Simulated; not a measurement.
A relaxation computed with an electronic-structure code, from input to last step.

```yaml
crystal:
  lattice:
    - [2.2679509119, 1.3094020695, 7.4130668641]
    - [-2.2679509119, 1.3094020695, 7.4130668641]
    - [0.0, -2.6188041389, 7.4130668641]
  atoms:
    - { symbol: In, position: [0.9951448492, 0.9951448492, 0.9951448492] }
    - { symbol: In, position: [0.5045985136, 0.5045985136, 0.5045985136] }
    - { symbol: Sb, position: [0.3755172408, 0.3755172408, 0.3755172408] }
    - { symbol: As, position: [0.8747393964, 0.8747393964, 0.8747393964] }
basis:
  ecutwfc: 420
kpoints:
  mp_grid: { grid: [12, 12, 12] }
hamiltonian:
  xc: pbesol
scf:
  occupations: { method: gaussian, width: 0.1 }
output:
  forces: true
  stress: true
  eigenvalues: true
relax:
  adjacent_minimum: "off"
  f_tol: 0.005
  max_steps: 50
  cell: { stress_tol: 0.05 }
```

```bash
dft run input.yaml --threads 1 --pin off --max-ram 2560MiB --backend cpu --events-out ev --progress --plain --runs-dir out
```

Level of theory: DFT PBEsol, scalar-relativistic, plane waves, PAW.

Of 6 frames 6 are shown, positions in Å and forces in eV/Å; the SCF threshold varies from step to step. Steps run on the plane waves of an earlier cell, with a Pulay correction in the pressure. The basis is chosen afresh for the last frame, the zero of the energies, and at times for earlier ones too; energy and pressure step there, also at an unchanged geometry.

```xyz
4
Lattice="2.2680 1.3094 7.4131 -2.2680 1.3094 7.4131 0.0000 -2.6188 7.4131" Properties=species:S:1:pos:R:3:forces:R:3 pbc="T T T" step=1 free_energy_over_end_meV_per_atom=11.78 pressure_GPa=-2.18
In    0.0000    0.0000   22.1312    0.0000    0.0000    0.0089
In    0.0000    0.0000   11.2219    0.0000    0.0000   -0.0030
Sb    0.0000    0.0000    8.3512    0.0000    0.0000   -0.0297
As    0.0000    0.0000   19.4535    0.0000    0.0000    0.0238
4
Lattice="2.2073 1.2744 7.2160 -2.2073 1.2744 7.2160 0.0000 -2.5488 7.2160" Properties=species:S:1:pos:R:3:forces:R:3 pbc="T T T" step=2 free_energy_over_end_meV_per_atom=4.15 pressure_GPa=1.56
In    0.0000    0.0000   21.5520    0.0000    0.0000   -0.1311
In    0.0000    0.0000   10.9172    0.0000    0.0000    0.0899
Sb    0.0000    0.0000    8.1329    0.0000    0.0000    0.0195
As    0.0000    0.0000   18.9303    0.0000    0.0000    0.0216
4
Lattice="2.2310 1.2881 7.2973 -2.2310 1.2881 7.2973 0.0000 -2.5762 7.2973" Properties=species:S:1:pos:R:3:forces:R:3 pbc="T T T" step=3 free_energy_over_end_meV_per_atom=-0.21 pressure_GPa=-0.14
In    0.0000    0.0000   21.7800    0.0000    0.0000    0.0335
In    0.0000    0.0000   11.0527    0.0000    0.0000   -0.0331
Sb    0.0000    0.0000    8.2254    0.0000    0.0000   -0.0058
As    0.0000    0.0000   19.1448    0.0000    0.0000    0.0055
4
Lattice="2.2291 1.2870 7.2930 -2.2291 1.2870 7.2930 0.0000 -2.5740 7.2930" Properties=species:S:1:pos:R:3:forces:R:3 pbc="T T T" step=4 free_energy_over_end_meV_per_atom=-0.29 pressure_GPa=-0.02
In    0.0000    0.0000   21.7719    0.0000    0.0000   -0.0066
In    0.0000    0.0000   11.0405    0.0000    0.0000    0.0107
Sb    0.0000    0.0000    8.2188    0.0000    0.0000    0.0056
As    0.0000    0.0000   19.1365    0.0000    0.0000   -0.0097
4
Lattice="2.2289 1.2868 7.2907 -2.2289 1.2868 7.2907 0.0000 -2.5737 7.2907" Properties=species:S:1:pos:R:3:forces:R:3 pbc="T T T" step=5 free_energy_over_end_meV_per_atom=-0.30 pressure_GPa=0.00
In    0.0000    0.0000   21.7638    0.0000    0.0000    0.0003
In    0.0000    0.0000   11.0386    0.0000    0.0000   -0.0001
Sb    0.0000    0.0000    8.2172    0.0000    0.0000   -0.0013
As    0.0000    0.0000   19.1287    0.0000    0.0000    0.0011
4
Lattice="2.2289 1.2868 7.2907 -2.2289 1.2868 7.2907 0.0000 -2.5737 7.2907" Properties=species:S:1:pos:R:3:forces:R:3 pbc="T T T" step=6 free_energy_over_end_meV_per_atom=0.00 pressure_GPa=0.00
In    0.0000    0.0000   21.7638    0.0000    0.0000    0.0002
In    0.0000    0.0000   11.0386    0.0000    0.0000    0.0000
Sb    0.0000    0.0000    8.2172    0.0000    0.0000   -0.0013
As    0.0000    0.0000   19.1287    0.0000    0.0000    0.0011
```

Time: 9.8 min on 1 thread of Arm Neoverse V1, on a shared host, peak memory 0.88 GiB.